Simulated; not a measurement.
Theory: DFT PBE, scalar-relativistic, plane waves, PAW. All cells share a 420 eV cutoff and Γ-centred k meshes spaced at most about 0.3 Å⁻¹ (about 0.25 or finer for metals, 2π included). No spin polarisation.

Each guess is relaxed in cell and atoms at zero pressure, on a coarse mesh first where it starts far from rest and then on a converged one. The steps can't lower the symmetry of the start, but it can rise. Energies are static (0 K, no zero-point motion).

Two unrelaxed guesses for Ti₂AlC:

Guess 1.

Space group Amm2 (No. 38). a = 4.227 Å, b = 7.207 Å, c = 4.455 Å, α = 90.00°, β = 90.00°, γ = 90.00°
```
atom  site  symmetry       x       y       z
  Ti    4e       m.. 0.5000  0.3111  0.6382
  Al    2b       mm2  0.5000  0.0000  0.4153
   C    2b       mm2  0.5000  0.0000  0.8650
```

Guess 2.

Space group C2/m (No. 12). a = 5.530 Å, b = 5.385 Å, c = 4.465 Å, α = 90.00°, β = 105.47°, γ = 90.00°
```
atom  site  symmetry       x       y       z
  Ti    2b       2/m  0.0000  0.5000  0.0000
  Ti    2d       2/m  0.0000  0.5000  0.5000
  Al    2c       2/m  0.0000  0.0000  0.5000
   C    2a       2/m  0.0000  0.0000  0.0000
```

Task: Do they relax into the same structure? If not, which is lower?

Result: No. Guess 2 ends lower, by 235 meV/atom. Guess 1: Amm2 at 17.0 Å³/atom → Amm2 at 15.2 Å³/atom; Guess 2: C2/m at 16.0 Å³/atom → P4/mmm at 14.0 Å³/atom. Counting Al or Ti atoms around C (for each partner element, those within 1.25 times its shortest distance or 1.15 times the sum of covalent radii, where it is the nearest in units of that sum or under 1.3), the end of guess 1 has C 3 and the end of guess 2 has C 6. End of guess 1. Conventional cell: a = 2.719 Å, b = 7.927 Å, c = 5.631 Å. Around Ti lie 1 C at 2.10 Å, 2 Al at 2.58–2.61 Å, 5 Ti at 2.72–3.02 Å and 1 C at 2.83 Å; Al has 1 C at 1.97 Å, 4 Ti at 2.58–2.61 Å and 2 Al at 2.72 Å; C has 1 Al at 1.97 Å and 2 Ti at 2.10 Å. End of guess 2. Conventional cell: a = 3.409 Å, c = 4.833 Å. Ti on its first site is surrounded by 4 C at 2.41 Å, 2 Al at 2.42 Å and 12 Ti at 3.41 Å; Al is surrounded by 6 Ti at 2.41–2.42 Å; C has 6 Ti at 2.41–2.42 Å; 1 more site not described.

Ends held by symmetry can be saddle points. Neither end is the lowest form computed: that has the MAX phase (211) type, space group P6_3/mmc (No. 194), is reached from a Materials Project cell and lies 1.04 eV/atom below the better end. Even the lowest of the cells shown lies +0.32 eV/atom against the elements. Some candidate types were left out of the draw beforehand, so a known form may be missing.
